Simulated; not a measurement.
**Moving the choice of potentials or basis in CSO**

```
CELL_PARAMETERS angstrom
3.29399 1.90179 2.02352
-3.29399 1.90179 2.02352
0.00000 -3.80357 2.02352
ATOMIC_POSITIONS crystal
S 0.54100 0.54100 0.54100
O 0.99149 0.99149 0.99149
C 0.79770 0.79770 0.79770
```

The cell comes from a database or a generator and needn't be the stable form of this composition.

Kept alike: task band structure; functional PBEsol; k mesh 7 × 7 × 7; occupations fermi-dirac, width 0.05 eV; no spin polarisation. Program: an electronic-structure code. Cutoffs run from 930 to 1380 eV. The mesh is that of the run's cell of 3 atoms. No spin-orbit coupling.

| choice of potentials or basis | band gap (eV) |
| --- | --- |
| built-in PAW (files of its older set among them) (made for PBE) | 4.890 |
| JTH PAW (made for PBE) | 4.862 |
| PseudoDojo standard (PBEsol files) | 4.883 |
| PseudoDojo stringent (PBEsol files) | 4.882 |

Gaps are the smaller of the mesh's and the band path's.

Problem. What does the choice of potentials or basis change here?

Solution. The band gap runs from 4.862 (JTH PAW (made for PBE)) to 4.890 eV (built-in PAW (files of its older set among them) (made for PBE)).

Timing: 4 timed runs behind this (PBEsol band structure; inputs of 3 atoms) needed 22 to 35 s of wall time each, on 2 threads of Intel Xeon Platinum 8259CL (Skylake/Cascade Lake). The hosts were shared with other jobs. The program was a development build.
